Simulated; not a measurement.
Ge3N4 — field gradients at the nuclei

The cell is a COD entry, whose atoms a relaxation with PBE at fixed cell left in place.

```cif
data_Ge3N4
_symmetry_space_group_name_H-M 'I-43d'
_symmetry_Int_Tables_number 220
_cell_length_a 6.8652
_cell_length_b 6.8652
_cell_length_c 6.8652
_cell_angle_alpha 90.000
_cell_angle_beta 90.000
_cell_angle_gamma 90.000
loop_
_atom_site_label
_atom_site_type_symbol
_atom_site_symmetry_multiplicity
_atom_site_Wyckoff_symbol
_atom_site_fract_x
_atom_site_fract_y
_atom_site_fract_z
Ge Ge 12 b 0.3750 0.5000 0.7500
N N 16 c 0.2776 0.2776 0.2776
```

One atom of each set is listed; the run and its k-mesh use a cell of 14 atoms with edges of 5.95, 5.95, 5.95 Å.

Method: Kohn–Sham DFT, PBE, plane waves and PAW (field gradients read without the response of the frozen cores, which leaves them typically 4 to 6 % off), scalar-relativistic, 420 eV cutoff, Γ-centred 6×6×6 k-points, Fermi–Dirac smearing 0.02 eV.

V_zz is the principal component of the electric field gradient with the largest magnitude, η = (V_xx − V_yy)/V_zz and C_Q = eQV_zz/h.

⁷³Ge: I = 9/2, Q = -196.0 mb; ¹⁴N: I = 1, Q = 20.44 mb. Q values from Pyykkö, Mol. Phys. 116, 1328 (2018).

**Question.** What field gradients does the calculation give at each kind of site?

**Answer.** 

| site | atoms | first shell | V_zz (10²¹ V/m²) | η | C_Q (MHz) |
| --- | --- | --- | --- | --- | --- |
| Ge | 6 | 4 N at 1.86 Å | 0.15 | 0.00 | -0.716 |
| N | 8 | 3 Ge at 1.86 Å | -9.02 | 0.00 | -4.46 |

An axis of threefold or higher order runs through Ge and N, so V_zz lies along it and η is zero.

The run behind this (14 atoms in its input) took 20 s of wall time on one thread of Intel Xeon Platinum 8488C (Sapphire Rapids), with a peak memory of 0.56 GiB. Command: `dft run input.yaml --threads 1 --pin off --max-ram 3072MiB --backend cpu --events-out ev --progress --plain --runs-dir out`. The host was shared with other jobs. The program was a development build.
